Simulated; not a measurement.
# GaP: equation of state

Aim: scale the cell of GaP up and down at fixed shape and fractional positions, and get the equilibrium volume and bulk modulus with LAPW, PAW and all-electron datasets made for the crystal.

Computed with an electronic-structure code (DFT PBE, scalar-relativistic, unless a step's input says otherwise).

## Step 1: The starting structure

The structure is cubic, space group F-43m (No. 216). The conventional cell has a = 5.451 Å, b = 5.451 Å, c = 5.451 Å, α = 90.00°, β = 90.00°, γ = 90.00°. Ga (site symmetry -43m) has 4 P at 2.36 Å as nearest neighbours. P (site symmetry -43m) is surrounded by 4 Ga at 2.36 Å.

As a file:

```
Ga P
1.0
     0.00000    2.72525    2.72525
     2.72525    0.00000    2.72525
     2.72525    2.72525    0.00000
Ga P
1 1
Cartesian
  0.0000 0.0000 0.0000
  4.0879 4.0879 4.0879
```

The cell is a deposited one (Crystallography Open Database entry 9008846); the temperature and pressure of the measurement aren't taken into account, and nothing was relaxed.

Atoms are numbered in the order of the input: Ga1, P2.

## Step 2: Volume × 0.9405, LAPW

Contents of input.yaml:

```yaml
crystal:
  lattice:
    - [0.0, 2.6700902952, 2.6700902952]
    - [2.6700902952, 0.0, 2.6700902952]
    - [2.6700902952, 2.6700902952, 0.0]
  atoms:
    - { symbol: Ga, position: [0.0, 0.0, 0.0] }
    - { symbol: P, position: [0.75, 0.75, 0.75] }
kpoints:
  mp_grid: { grid: [10, 10, 10] }
scf:
  occupations: { method: fermi_dirac, width: 0.05 }
hamiltonian:
  xc: pbe
  pseudopotentials: { kind: all_electron, lapw: { basis_error: 0.0005 } }
output:
  forces: true
  stress: true
  eigenvalues: true
```

## Step 3: Volume × 0.9405, PAW

Edit input.yaml of step 2 so:

```diff
@@ -14,3 +14,3 @@
   xc: pbe
-  pseudopotentials: { kind: all_electron, lapw: { basis_error: 0.0005 } }
+  pseudopotentials: { kind: paw }
 output:
@@ -19 +19,2 @@
   eigenvalues: true
+  efg: { contact_densities: true }
```

## Step 4: Volume × 0.9405, crystal datasets

Edit input.yaml of step 3 so:

```diff
@@ -14,3 +14,3 @@
   xc: pbe
-  pseudopotentials: { kind: paw }
+  pseudopotentials: { kind: all_electron, datasets: crystal }
 output:
```

## Step 5: Volume × 0.98, LAPW

Contents of input.yaml:

```yaml
crystal:
  lattice:
    - [0.0, 2.7069591804, 2.7069591804]
    - [2.7069591804, 0.0, 2.7069591804]
    - [2.7069591804, 2.7069591804, 0.0]
  atoms:
    - { symbol: Ga, position: [0.0, 0.0, 0.0] }
    - { symbol: P, position: [0.75, 0.75, 0.75] }
kpoints:
  mp_grid: { grid: [10, 10, 10] }
scf:
  occupations: { method: fermi_dirac, width: 0.05 }
hamiltonian:
  xc: pbe
  pseudopotentials: { kind: all_electron, lapw: { basis_error: 0.0005 } }
output:
  forces: true
  stress: true
  eigenvalues: true
```

## Step 6: Volume × 0.98, PAW

Edit input.yaml of step 5 so:

```diff
@@ -14,3 +14,3 @@
   xc: pbe
-  pseudopotentials: { kind: all_electron, lapw: { basis_error: 0.0005 } }
+  pseudopotentials: { kind: paw }
 output:
@@ -19 +19,2 @@
   eigenvalues: true
+  efg: { contact_densities: true }
```

## Step 7: Volume × 1.02, LAPW

Contents of input.yaml:

```yaml
crystal:
  lattice:
    - [0.0, 2.7432985392, 2.7432985392]
    - [2.7432985392, 0.0, 2.7432985392]
    - [2.7432985392, 2.7432985392, 0.0]
  atoms:
    - { symbol: Ga, position: [0.0, 0.0, 0.0] }
    - { symbol: P, position: [0.75, 0.75, 0.75] }
kpoints:
  mp_grid: { grid: [10, 10, 10] }
scf:
  occupations: { method: fermi_dirac, width: 0.05 }
hamiltonian:
  xc: pbe
  pseudopotentials: { kind: all_electron, lapw: { basis_error: 0.0005 } }
output:
  forces: true
  stress: true
  eigenvalues: true
```

## Step 8: Volume × 1.02, PAW

Edit input.yaml of step 7 so:

```diff
@@ -14,3 +14,3 @@
   xc: pbe
-  pseudopotentials: { kind: all_electron, lapw: { basis_error: 0.0005 } }
+  pseudopotentials: { kind: paw }
 output:
@@ -19 +19,2 @@
   eigenvalues: true
+  efg: { contact_densities: true }
```

## Step 9: Volume × 1.06, LAPW

Contents of input.yaml:

```yaml
crystal:
  lattice:
    - [0.0, 2.7786998443, 2.7786998443]
    - [2.7786998443, 0.0, 2.7786998443]
    - [2.7786998443, 2.7786998443, 0.0]
  atoms:
    - { symbol: Ga, position: [0.0, 0.0, 0.0] }
    - { symbol: P, position: [0.75, 0.75, 0.75] }
kpoints:
  mp_grid: { grid: [10, 10, 10] }
scf:
  occupations: { method: fermi_dirac, width: 0.05 }
hamiltonian:
  xc: pbe
  pseudopotentials: { kind: all_electron, lapw: { basis_error: 0.0005 } }
output:
  forces: true
  stress: true
  eigenvalues: true
```

## Step 10: Volume × 1.06, PAW

Edit input.yaml of step 9 so:

```diff
@@ -14,3 +14,3 @@
   xc: pbe
-  pseudopotentials: { kind: all_electron, lapw: { basis_error: 0.0005 } }
+  pseudopotentials: { kind: paw }
 output:
@@ -19 +19,2 @@
   eigenvalues: true
+  efg: { contact_densities: true }
```

## Step 11: Volume × 1.06, crystal datasets

Edit input.yaml of step 10 so:

```diff
@@ -14,3 +14,3 @@
   xc: pbe
-  pseudopotentials: { kind: paw }
+  pseudopotentials: { kind: all_electron, datasets: crystal }
 output:
```

(Steps that only read results are left out.)

**Question.** What will these runs give? Wanted: equilibrium volume; bulk modulus (for each run or level that gives them).

**Answer**, as computed:

| quantity | value |
| --- | --- |
| equilibrium volume (LAPW) | 20.862 Å³/atom |
| bulk modulus (LAPW) | 77 GPa |
| its pressure derivative (LAPW) | 4.5 |
| equilibrium volume (PAW) | 20.867 Å³/atom |
| bulk modulus (PAW) | 77 GPa |
| its pressure derivative (PAW) | 4.5 |

What this shows: By LAPW, the pressure vanishes at 20.86 Å³/atom (+3.1 % from the starting cell) and the bulk modulus there is 77 GPa (Birch-Murnaghan, third order). Measured bulk modulus of GaP: 87.5 GPa (“Phosphorous dimerization in GaP at high pressure”, 2017, arxiv:1709.06667). This calculation gives 77 GPa (-12.4 %). The calculation is for a static lattice at 0 K; heat and zero-point motion mostly soften a crystal. PAW's volume lies +0.02 % and its modulus +0.1 % from LAPW's. The gap goes from 1.50 eV at the smallest volume to 1.36 eV at the largest, not steadily: it turns in between. No thermal or zero-point expansion is included.

**Sources of the measured values.**

From “Phosphorous dimerization in GaP at high pressure”, 2017, arxiv:1709.06667, for a bulk crystal of GaP: bulk modulus 87.5 ± 0.6 GPa.

Timing: 13 timed runs behind this (inputs of 2 atoms) took 2.8 to 25 s of wall time each (median 9 s), on one thread of Intel Xeon Platinum 8488C (Sapphire Rapids), where recorded. Some hosts were shared, so the times are rough. The program was a development build.
